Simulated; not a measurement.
# MoSe2 (P6_3/mmc): relaxation of cell and atoms with exchange-only PBE

Aim: the relaxation of cell and atoms of MoSe2 with exchange-only PBE.

Program: an electronic-structure code. These are calculated values, not measurements. Logs are shortened: lines on timing, memory, paths and dates and some standing lists are left out, and cuts for length are marked.

**1. Starting point**

The structure is hexagonal, space group P6_3/mmc (No. 194). Conventional cell: a = 3.288 Å, b = 3.288 Å, c = 12.900 Å, α = 90.00°, β = 90.00°, γ = 120.00°. Around Mo (site symmetry -6m2) lie 6 Se at 2.49 Å. Se (site symmetry 3m) has 3 Mo at 2.49 Å as nearest neighbours.

**2. Relaxation of cell and atoms, exchange-only PBE**

File input.yaml:

```yaml
crystal:
  lattice:
    - [3.288, 0.0, 0.0]
    - [-1.644, 2.8474915276, 0.0]
    - [0.0, 0.0, 12.9]
  atoms:
    - { symbol: Mo, position: [0.6666666667, 0.3333333333, 0.75] }
    - { symbol: Mo, position: [0.3333333333, 0.6666666667, 0.25] }
    - { symbol: Se, position: [0.6666666667, 0.3333333333, 0.375] }
    - { symbol: Se, position: [0.3333333333, 0.6666666667, 0.875] }
    - { symbol: Se, position: [0.6666666667, 0.3333333333, 0.125] }
    - { symbol: Se, position: [0.3333333333, 0.6666666667, 0.625] }
hamiltonian:
  xc: { exchange: pbe, correlation: none }
  pseudopotentials: { kind: paw }
kpoints:
  mp_grid: { grid: [9, 9, 2] }
scf:
  occupations: { method: fermi_dirac, width: 0.05 }
output:
  forces: true
  stress: true
  write_density: true
  write_potential: true
  elf: true
  volumetric_format: npy
relax:
  f_tol: 0.01
  max_steps: 40
  cell: { stress_tol: 0.05 }
```

Potentials or basis: built-in PAW.

On the command line:

```
$ dft run input.yaml --threads 2 --pin off --max-ram 5120MiB --backend cpu --events-out ev --progress --plain --runs-dir out
```

Standard output:

```text
Warning: RAYON_NUM_THREADS=2 ignored (pool sized by the plan → 2); use --threads N
Engine: dft, x86_64-unknown-linux-gnu
Pseudopotentials: kind: paw
Pseudopotential: Mo, paw, valence charge 14, recommended cutoff 420 eV (normal), Mo.paw
Pseudopotential: Se, paw, valence charge 16, recommended cutoff 420 eV (normal), Se.paw
Functional definition: unnamed
  exchange = pbe_x
  correlation = 0
Crystal: 6 atoms, lattice volume = 120.777 Å³
Basis set: ecut = 420 eV, 2395 PW (Γ), exchange–correlation on 48×48×180 points (8 copies of the dense FFT grid, shifted against one another)
Bands: 56, of which v1, the nominal top of the filled ones, is band 46 counted from 1 (45 counted from 0)
Symmetry: 24 space group operations
Space group: P63/mmc (ITA 194), of the structure as read, at distance tolerance 4.9e-5 Å
k-points: 24 of 162
Non-local potential: Mo, projectors of the file, l = 0: 3, l = 1: 2, l = 2: 2, l = 3: 1
Non-local potential: Se, projectors of the file, l = 0: 2, l = 1: 2, l = 2: 3, l = 3: 1
PAW form: soft (Blöchl's): semilocal exchange-correlation on the pseudo side does not see the compensation charge
PAW frozen core: Mo, regenerated for the run's functional, and the local potential with it (the file was generated under x = pbe(κ = 0.804, μ = 0.2195149727645171), c = pbe(β = 0.06672455060314922))
PAW frozen core: Se, regenerated for the run's functional, and the local potential with it (the file was generated under x = pbe(κ = 0.804, μ = 0.2195149727645171), c = pbe(β = 0.06672455060314922))
PAW one-centre angular grid: Mo, 590 points (default); XC on 64 Gauss nodes
PAW one-centre angular grid: Se, 590 points (default); XC on 64 Gauss nodes
Initial density: superposition of atomic densities (neutral atoms: chi_scale 0, normalization atom), corrected by the library's trained network
Initial wavefunctions: pseudopotential atomic-orbital guess
Functional: x = pbe(κ = 0.804, μ = 0.2195149727645171), c = none
SCF iter   1: F=—  HF=-31489.068880 eV  |F-HF|=—  |Δ(HF+E_count)|=         —  Δρ=1.01e-2  dr2=2.70e-1  ethr=1.77e-3  ⟨swp⟩=6.2  Hψ=4756  notcnv=0
preconditioner: auto → Resta (q_TF=auto, 2.607 Å⁻¹)  ε∞=6.3  [insulator: Δε(μ)=0.971 eV  Ē_g=8.834 eV  σ=0.050 eV  W_gap=1.00  n_scr=40 (ndim 8)  ℏωp=20.3 eV  f_vac=0.059  D(μ)=0.00/eV (n_scr^D=0)  ε∞_Penn≈6.3]
SCF iter   2: F=—  HF=-31489.046287 eV  |F-HF|=—  |Δ(HF+E_count)|=   2.26e-2  Δρ=4.86e-3  dr2=2.76e-2  ethr=2.93e-4  ⟨swp⟩=2.0  Hψ=1778  notcnv=0  defer=48
SCF iter   3: F=—  HF=-31489.045139 eV  |F-HF|=—  |Δ(HF+E_count)|=   1.15e-3  Δρ=2.65e-3  dr2=9.66e-3  ethr=3.00e-5  ⟨swp⟩=2.0  Hψ=1811  notcnv=0  defer=48
SCF iter   4: F=—  HF=-31489.046043 eV  |F-HF|=—  |Δ(HF+E_count)|=   9.04e-4  Δρ=9.11e-4  dr2=9.45e-4  ethr=1.05e-5  ⟨swp⟩=2.0  Hψ=1640  notcnv=0  defer=48
SCF iter   5: F=—  HF=-31489.046155 eV  |F-HF|=—  |Δ(HF+E_count)|=   1.12e-4  Δρ=2.28e-4  dr2=6.76e-5  ethr=1.03e-6  ⟨swp⟩=2.0  Hψ=2352  notcnv=0  defer=48
SCF iter   6: F=—  HF=-31489.046182 eV  |F-HF|=—  |Δ(HF+E_count)|=   2.72e-5  Δρ=5.34e-5  dr2=3.41e-6  ethr=7.35e-8  ⟨swp⟩=2.0  Hψ=1728  notcnv=0  defer=48
SCF iter   7: F=—  HF=-31489.046185 eV  |F-HF|=—  |Δ(HF+E_count)|=   2.96e-6  Δρ=1.05e-5  dr2=1.53e-7  ethr=3.71e-9  ⟨swp⟩=2.9  Hψ=2314  notcnv=0  defer=48
SCF iter   8: F=-31489.046185 eV  HF=-31489.046185 eV  |F-HF|=3.56e-9  |Δ(HF+E_count)|=   1.34e-7  Δρ=2.10e-6  dr2=6.37e-9  ethr=1.09e-10  ⟨swp⟩=8.1  Hψ=7885  notcnv=0
SCF 1 converged in 8 iterations: F = -31489.046185 eV  dr2 = 6.37e-9
[... 273 lines left out ...]
WARN: The input density's exchange-correlation potential varies sharply where the density is thin. Do not read a vacuum level from v_tot or v_xc, or from such a field of the output density. On a cell that repeats whose density bears no net charge and no dipole along the vacuum's axis use v_es (v_loc + v_h of the components); under efield.dipole_correction with no amplitude use v_es + v_field, which holds any external_charges[].barrier, or the levels of the report's work_function block, which leave it out; under a non-zero efield.amplitude the vacuum is tilted and has no level; on a cell that repeats and bears such a dipole with no correction it is tilted too, and efield.dipole_correction with no amplitude gives each side of its ramp a level where efield: is served; in a cell that repeats whose density bears a net charge (total_charge, or a fill off its count) it is curved and has none; of a slab under crystal.periodic whose density bears no net charge use v_es, which has a level on each side, short of where the two are joined; of another it falls or rises all the way out and has none; of a slab beside external_charges read slab_vacuum_level instead, which it has where they leave it neutral. The grid or the basis barely resolves most such structure, and the values can differ between equally converged runs; as a rule a tighter scf.convergence.dr2_threshold does not remove it. Where the density itself ripples (under the LDA too) a higher basis.ecutwfc lessens it. The files hold the spikes' plane waves up to the density's cutoff. Files: v_tot and the like, and their columns of v_z.tsv (output.write_potential); v_xc and the like, and their columns of v_comp_z.tsv (output.write_potential_components); where files of the output density stand in their place, no point of their own thin density is over the threshold below, and this is of outcome.potential() and, of a run that writes arrays (npy), the arrays of these names. Measured: with its Gaussian average of σ = 0.25 Å subtracted twice, the exchange-correlation potential is over 0.1 eV at 229 of the grid points where the equally averaged density (valence and model cores) is under 1e-3 e/Å³, and 6.88 eV at the most among them, at an averaged density of 8.5e-4 e/Å³. See output.write_potential in the manual, Limitations
SCF converged after 10 iterations
Free energy (F): -31490.958629 eV
Harris-Foulkes:  -31490.958629 eV  (|F-HF|=5.09e-11)
Internal energy: -31490.958623 eV  (E = F + TS)
E sigma→0 (E₀):  -31490.958626 eV
Entropy (-TS):   -0.000007 eV (-0.001 meV/atom)
Fermi energy:    7.136371 eV
--- Per-component energies (eV) ---
  E_band       = -2100.058551
  E_kinetic    = 1341.015184
  E_local      = -21528.845653  (includes V_loc(G=0)·N_el)
  E_nonlocal   = -2120.808571
  E_hartree    = 10160.661203
  E_xc         = -708.821244
  E_vxc        = -764.794382  (∫ρ·V_xc dr)
  E_paw        = -13821.853256  (= ΣΔE_a)
  E_vpaw       = 652.054299  (= ΣTr[D̂ρ^β])
  E_aug_tail   = -0.002360  (compensation charges beyond the density's cutoff)
  E_ewald      = -4813.980731
  E_core_change = 1.676805  (= ΣΔE_core)
  E_smearing   = -0.000007  (= −TS)
  E_closure    = -0.000000  (closes the sum)
  Σ components = -31490.958629   (vs F -31490.958629, Δ=0.00e0)
--- Forces (eV/Å), atoms counted from 1 ---
  atom   1  Mo     0.00000000     0.00000000     0.00000000
  atom   2  Mo     0.00000000    -0.00000000    -0.00000000
  atom   3  Se     0.00000000    -0.00000000     0.00053239
  atom   4  Se     0.00000000     0.00000000     0.00053239
  atom   5  Se     0.00000000    -0.00000000    -0.00053239
  atom   6  Se    -0.00000000     0.00000000    -0.00053239
  max |Σ_I F_I| component: 1.39e-17 eV/Å
--- Stress (GPa, compression-positive) ---
       -0.002823       0.000000      -0.000000
       -0.000000      -0.002823       0.000000
       -0.000000       0.000000       0.010519
  P = ⅓ Tr σ = 0.0016 GPa (0.016 kbar)
--- Band table (eV; the first three rows and the last of 24) ---
  k-point 0: bands = ["-54.3762", "-54.3762", "-40.3813", "-40.3813", "-40.3813", "-40.3813", "-40.3811", "-40.3811", "-40.3811", "-40.3811", "-40.3472", "-40.3472", "-40.3472", "-40.3472", "-40.3465", "-40.3465", "-40.3465", "-40.3465", "-40.3340", "-40.3340", "-40.3323", "-40.3323", "-28.4179", "-28.4179", "-28.3936", "-28.3936", "-28.3936", "-28.3936", "-6.8381", "-6.8368", "-6.0235", "-6.0213", "1.9450", "1.9786", "4.5753", "4.5753", "4.5754", "4.5754", "5.0830", "5.2572", "5.3961", "5.3961", "5.3962", "5.3962", "6.5782", "6.6777", "8.9207", "8.9207", "8.9211", "8.9211", "9.0755", "9.0755", "9.0764", "9.0764", "10.3780", "11.2702"]
  k-point 1: bands = ["-54.3762", "-54.3762", "-40.3813", "-40.3813", "-40.3813", "-40.3813", "-40.3811", "-40.3811", "-40.3811", "-40.3811", "-40.3472", "-40.3472", "-40.3472", "-40.3472", "-40.3465", "-40.3465", "-40.3465", "-40.3465", "-40.3340", "-40.3340", "-40.3323", "-40.3323", "-28.4179", "-28.4179", "-28.3936", "-28.3936", "-28.3936", "-28.3936", "-6.8375", "-6.8375", "-6.0224", "-6.0224", "1.9616", "1.9616", "4.5754", "4.5754", "4.5754", "4.5754", "5.1666", "5.1666", "5.3962", "5.3962", "5.3962", "5.3962", "6.6317", "6.6317", "8.9209", "8.9209", "8.9209", "8.9209", "9.0760", "9.0760", "9.0760", "9.0760", "10.6607", "10.6607"]
  k-point 2: bands = ["-54.3751", "-54.3751", "-40.3812", "-40.3812", "-40.3811", "-40.3811", "-40.3811", "-40.3811", "-40.3809", "-40.3809", "-40.3472", "-40.3472", "-40.3472", "-40.3472", "-40.3466", "-40.3466", "-40.3465", "-40.3465", "-40.3339", "-40.3339", "-40.3322", "-40.3322", "-28.4151", "-28.4150", "-28.4078", "-28.4078", "-28.3970", "-28.3970", "-6.7204", "-6.7191", "-5.9587", "-5.9566", "2.1076", "2.1408", "4.2327", "4.2329", "4.6317", "4.6978", "4.6979", "4.6991", "5.1912", "5.1914", "5.6424", "5.7309", "6.5002", "6.5642", "8.5898", "8.5989", "8.6400", "8.6922", "8.8959", "8.8973", "9.1162", "9.1171", "10.8624", "11.5066"]
  k-point 23: bands = ["-54.3664", "-54.3664", "-40.3804", "-40.3804", "-40.3801", "-40.3801", "-40.3800", "-40.3800", "-40.3800", "-40.3800", "-40.3478", "-40.3478", "-40.3473", "-40.3473", "-40.3470", "-40.3470", "-40.3469", "-40.3469", "-40.3330", "-40.3330", "-40.3313", "-40.3313", "-28.4847", "-28.4847", "-28.4697", "-28.4697", "-28.3902", "-28.3902", "-5.4944", "-5.4944", "-5.2861", "-5.2861", "2.4332", "2.4332", "2.7760", "2.7760", "3.3214", "3.3214", "3.5217", "3.5217", "4.1521", "4.1521", "4.8056", "4.8056", "6.5711", "6.5711", "7.6257", "7.6257", "9.0259", "9.0259", "9.1096", "9.1096", "10.0323", "10.0323", "12.7487", "12.7487"]
--- Relaxed structure (17 steps of the walk, 17 accepted, 3 SCFs on fresh bases) ---
  F+E_penalty+E_count = -31490.95862918 eV   max|allowed force component| = 5.324e-4 eV/Å   (the final SCF, on the basis selected at the relaxed cell)
  cell:  # Å, volume = 197.6448 Å³
    - [3.521453151640899, -4.087458958624349e-33, 7.739883108070917e-34]
    - [-1.7607265758204496, 3.0496678875577943, 8.703840702129514e-34]
    - [7.036611574770805e-33, 5.696304608147792e-33, 18.403947534151087]
  atoms:
    - { symbol: Mo, position: [0.6666666666666665, 0.33333333333333326, 0.75] }
    - { symbol: Mo, position: [0.33333333333333326, 0.6666666666666665, 0.25] }
    - { symbol: Se, position: [0.6666666666666665, 0.33333333333333326, 0.3419628619188518] }
    - { symbol: Se, position: [0.33333333333333326, 0.6666666666666665, 0.8419628619188513] }
    - { symbol: Se, position: [0.6666666666666665, 0.33333333333333326, 0.15803713808114841] }
    - { symbol: Se, position: [0.33333333333333326, 0.6666666666666665, 0.6580371380811487] }
```

It took 78 s on 2 threads of INTEL XEON PLATINUM 8581C at 2.10GHz (Emerald Rapids), shared host; peak memory 0.68 GiB.

Results:

| Quantity | Value |
| --- | --- |
| Free energy | -31490.9586 eV |
| Relaxed volume | 32.94 Å³/atom |
| Relaxed cell | a = 3.521 Å, b = 3.521 Å, c = 18.404 Å, α = 90.00°, β = 90.00°, γ = 120.00° |
| Space group after relaxing (to 0.05 Å) | P6_3/mmc (No. 194) |
| Energy gained by relaxing | 318.7 meV/atom |
| Ionic steps | 20 |
| Pressure after relaxing | 0.0 GPa |
| Band gap on the k mesh | 0.95 eV, indirect (least direct gap 1.05 eV) |

Step by step:
| step | energy change (eV) | largest force (eV/Å) | volume (Å³) |
| --- | --- | --- | --- |
| 1 | 0.0000 | 2.1767 | 120.78 |
| 2 | -1.4635 | 0.5579 | 138.40 |
| 3 | -1.5381 | 0.9947 | 157.39 |
| 4 | -1.8043 | 0.0816 | 156.49 |
| 5 | -1.8255 | 0.0334 | 160.30 |
| 6 | -1.8300 | 0.0112 | 163.45 |
| 7 | -1.8301 | 0.0007 | 163.53 |
| 8 | -1.8643 | 0.0027 | 163.53 |
| 9 | -1.8817 | 0.0096 | 167.93 |
| 10 | -1.8977 | 0.0131 | 174.91 |
| 11 | -1.9039 | 0.0058 | 181.59 |
| 12 | -1.9038 | 0.0340 | 184.44 |
| 13 | -1.9040 | 0.0010 | 184.18 |
| 14 | -1.9091 | 0.0013 | 184.18 |
| 15 | -1.9101 | 0.0023 | 186.65 |
| 16 | -1.9109 | 0.0375 | 193.32 |
| 17 | -1.9111 | 0.0022 | 194.35 |
| 18 | -1.9110 | 0.0055 | 197.27 |
| 19 | -1.9109 | 0.0009 | 197.64 |
| 20 | -1.9124 | 0.0005 | 197.64 |

Final structure:
```
CELL_PARAMETERS angstrom
3.52145 0.00000 0.00000
-1.76073 3.04967 0.00000
0.00000 0.00000 18.40395
ATOMIC_POSITIONS crystal
Mo 0.66667 0.33333 0.75000
Mo 0.33333 0.66667 0.25000
Se 0.66667 0.33333 0.34196
Se 0.33333 0.66667 0.84196
Se 0.66667 0.33333 0.15804
Se 0.33333 0.66667 0.65804
```

Levels at points of the mesh, in eV from the valence-band top:
```csv
k point,band 44,band 45,band 46,band 47,band 48,band 49
"(0.00, 0.00, 0.00)",-1.28,-0.10,0.00,2.24,2.24,2.24
"(0.00, 0.00, -0.50)",-1.28,-0.05,-0.05,2.24,2.24,2.24
```

Caveat: the volume moved by over 15 %; odd divisions of the mesh miss points on the zone boundary, where band edges often lie, so the gap on the mesh can be too wide; the plane-wave basis is chosen anew once the cell has moved, so the energies of steps on either side of that aren't comparable; the volume moved by +64 % from the deposited cell, more than functionals usually miss; the PAW data sets come from PBE, with cores solved anew for the run's functional, which leaves a small shift of forces and pressure. Zero-point motion and thermal expansion aren't in these numbers.
